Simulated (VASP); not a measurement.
Wanted: the native input for a VASP 6.6.1 run.

```
Task                   : electric field gradients
Functional             : PBE
Potentials or basis    : VASP PAW PBE potentials, release 64 (Al, O)
Cutoff                 : 520 eV
k mesh                 : 8 × 2 × 5
Occupations            : fermi-dirac, width 0.02 eV
Spin                   : no spin polarisation
Dipole correction      : no
Further INCAR settings : LREAL = Auto; ALGO = Fast; EDIFF = 1e-08; NBANDS = 64
```

The structure of Al2O3 lies in POSCAR:

```
Al2O3
1.0
    3.1569519992      0.0000000000      0.0000000000
    0.0000000000     12.0166570100      0.0000000000
   -1.3950799349      0.0000000000      5.0120095946
Al O
8 12
Direct
    0.5802465300      0.8342206100      0.1580589700
    0.8189396900      0.5667866500      0.1780683200
    0.1810603100      0.0667866500      0.3219316800
    0.4197534700      0.3342206100      0.3419410300
    0.5802465300      0.6657793900      0.6580589700
    0.8189396900      0.9332133500      0.6780683200
    0.1810603100      0.4332133500      0.8219316800
    0.4197534700      0.1657793900      0.8419410300
    0.0183460200      0.8737524300      0.0060725300
    0.5963683400      0.6944494300      0.0056646200
    0.6731150300      0.9920651300      0.3098719500
    0.3268849700      0.4920651300      0.1901280500
    0.9816539800      0.3737524300      0.4939274700
    0.4036316600      0.1944494300      0.4943353800
    0.5963683400      0.8055505700      0.5056646200
    0.0183460200      0.6262475700      0.5060725300
    0.6731150300      0.5079348700      0.8098719500
    0.3268849700      0.0079348700      0.6901280500
    0.4036316600      0.3055505700      0.9943353800
    0.9816539800      0.1262475700      0.9939274700
```

The cell comes from a database or a generator and needn't be the stable form of this composition.

These files were run (other wordings do the same):

INCAR

```
  PREC = Accurate
  ENCUT = 520
  EDIFF = 1E-8
  ISMEAR = -1
  SIGMA = 0.02
  LREAL = Auto
  LASPH = True
  NELM = 100
  ALGO = Fast
  ISIF = 2
  LWAVE = False
  LCHARG = False
  GGA = PE
  LEFG = True
  NBANDS = 64
```

KPOINTS

```
regular mesh
0
Gamma
  8 2 5
```

Potentials or basis: VASP PAW PBE potentials, release 64 (Al, O).

The run is started by

```bash
$ cat potpaw_PBE.64/Al/POTCAR potpaw_PBE.64/O/POTCAR > POTCAR
$ mpirun -np 1 vasp_std > vasp.out
```

It gave:

The pressure is 6.9 GPa. The largest force is 0.142 eV/Å and the band gap on the k mesh is 4.45 eV, direct.

Wall time 8.9 min on 1 thread of Intel(R) Xeon(R) Platinum 8488C (Sapphire Rapids) (shared host), peak memory 0.47 GiB.
